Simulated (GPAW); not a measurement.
A run of GPAW 26.7.0:

File run.py:

```python
import numpy as np
from ase import Atoms
from ase.dft.bandgap import bandgap
from ase.io import write
from gpaw import GPAW, PW
from gpaw.response.df import DielectricFunction

atoms = Atoms(['Cu', 'Cu', 'Cu', 'Cu', 'O', 'O'],
              cell=[[4.26, 0.0, 0.0],
                    [0.0, 4.26, 0.0],
                    [0.0, 0.0, 4.26]],
              scaled_positions=[[0.75, 0.25, 0.75],
                                [0.75, 0.75, 0.25],
                                [0.25, 0.75, 0.75],
                                [0.25, 0.25, 0.25],
                                [0.5, 0.5, 0.5],
                                [0.0, 0.0, 0.0]],
              pbc=True)

calc = GPAW(mode=PW(600),
            xc='LDA',
            kpts={'size': (5, 5, 5), 'gamma': True},
            occupations={'name': 'fermi-dirac', 'width': 0.05},
            setups={'Cu': ':d,5.3'},
            nbands=51,
            convergence={'density': 1e-06},
            maxiter=60,
            txt='gpaw.txt')
atoms.calc = calc
energy = atoms.get_potential_energy()
calc.write('gs.gpw')
write('result.traj', atoms)
print(f'Energy: {energy:.6f} eV')
print('Fermi level:', round(calc.get_fermi_level(), 4), 'eV')
print(f'Gap: {bandgap(calc)[0]:.4f} eV, direct: {bandgap(calc, direct=True)[0]:.4f} eV')

for size in [(8, 8, 8), (11, 11, 11)]:
    name = 'x'.join(str(n) for n in size)
    dense = calc.fixed_density(kpts={'size': size, 'gamma': True},
                               nbands=154, convergence={'bands': 148},
                               update_fermi_level=True, txt=f'dense-{name}.txt')
    dense.write(f'{name}.gpw', mode='all')
    df = DielectricFunction(f'{name}.gpw', frequencies=np.array([0.0]), hilbert=False, eta=0.001,
                            ecut=30, nbands=148, intraband=False, txt=f'df-{name}.txt')
    for xc in ['RPA', 'Bootstrap', 'LR0.1']:
        for direction in ['x', 'y', 'z', [0, 1, 1], [1, 0, 1], [1, 1, 0]]:
            e0, e = df.get_macroscopic_dielectric_constant(xc=xc, direction=direction)
            print(f'{name} {xc} {direction}: {e0:.4f} without, {e:.4f} with local fields')
```

Potentials or basis: the program's PAW data sets (release 1.2.1) made for this functional, pw.

The run is started by

```console
$ OMP_NUM_THREADS=1 python run.py
```

Hardware: 1 thread of Arm Neoverse V1, with other jobs on the host.

**Question.** How long does it take, and how much memory?

**Answer.** It took 40 min on 1 thread of Arm Neoverse V1 (shared host), peak memory 1 GiB. Counts: scf iterations 83, plane waves 2596, bands 51, k points 10.
